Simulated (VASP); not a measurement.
The system is Ba2IrO4.

```
CELL_PARAMETERS angstrom
-2.01654 2.01654 6.71838
2.01654 -2.01654 6.71838
2.01654 2.01654 -6.71838
ATOMIC_POSITIONS crystal
Ba 0.35491 0.35491 0.00000
Ba 0.64509 0.64509 0.00000
Ir 0.00000 0.00000 0.00000
O 0.50000 0.00000 0.50000
O 0.15421 0.15421 0.00000
O 0.84579 0.84579 0.00000
O 0.00000 0.50000 0.50000
```

The cell is a database's computed one.

* Program: VASP 6.6.1
* Task: relaxation of cell and atoms
* Functional: PBEsol
* Potentials or basis: VASP PAW PBE potentials, release 64 (Ba_sv, Ir, O)
* Cutoff: 600 eV
* k mesh: 14 × 14 × 14
* Occupations: methfessel-paxton, width 0.1 eV
* Spin: no spin polarisation

At the start: pressure -3.3 GPa; volume 15.61 Å³/atom.

**Question.** How do energy, volume and symmetry change on relaxing?

**Answer.** Over 7 steps the energy falls by 4.0 meV/atom and the volume is 15.23 Å³/atom (-2.5 %); space group I4/mmm (No. 139, to 0.05 Å).

Step by step:
| step | energy change (eV) | largest force (eV/Å) | pressure (GPa) | volume (Å³) |
| --- | --- | --- | --- | --- |
| 1 | 0.0000 | 0.1028 | -3.27 | 109.28 |
| 2 | 0.0020 | 0.3485 | 3.65 | 104.31 |
| 3 | -0.0266 | 0.1089 | -0.07 | 106.79 |
| 4 | -0.0266 | 0.1125 | 0.00 | 106.74 |
| 5 | -0.0275 | 0.0475 | 0.04 | 106.63 |
| 6 | -0.0277 | 0.0203 | 0.07 | 106.53 |
| 7 | -0.0279 | 0.0047 | -0.06 | 106.59 |

Final structure:
```cif
data_structure
_symmetry_space_group_name_H-M 'P 1'
_symmetry_Int_Tables_number 1
_cell_length_a 7.2254
_cell_length_b 7.2254
_cell_length_c 7.2254
_cell_angle_alpha 147.825
_cell_angle_beta 147.825
_cell_angle_gamma 46.143
_cell_volume 106.59
loop_
_atom_site_label
_atom_site_type_symbol
_atom_site_fract_x
_atom_site_fract_y
_atom_site_fract_z
_atom_site_occupancy
Ba1 Ba 0.35475 0.35475 0.00000 1
Ba2 Ba 0.64525 0.64525 0.00000 1
Ir1 Ir 0.00000 0.00000 0.00000 1
O1 O 0.50000 0.00000 0.50000 1
O2 O 0.15478 0.15478 0.00000 1
O3 O 0.84522 0.84522 0.00000 1
O4 O 0.00000 0.50000 0.50000 1
```

Caveat: the PAW data sets were made with another functional, which shifts forces and pressure a little; an odd number of electrons without spin polarisation forces a metal; a magnetic or distorted state may lie lower.

Time and hardware: the PBEsol cell relaxation behind this (7 atoms in its input) took 40 min of wall time on 2 MPI ranks of Intel Xeon 6975P-C (Granite Rapids). The command was `mpirun -np 2 vasp_std > vasp.out`. The host was shared with other jobs, which can slow a run.
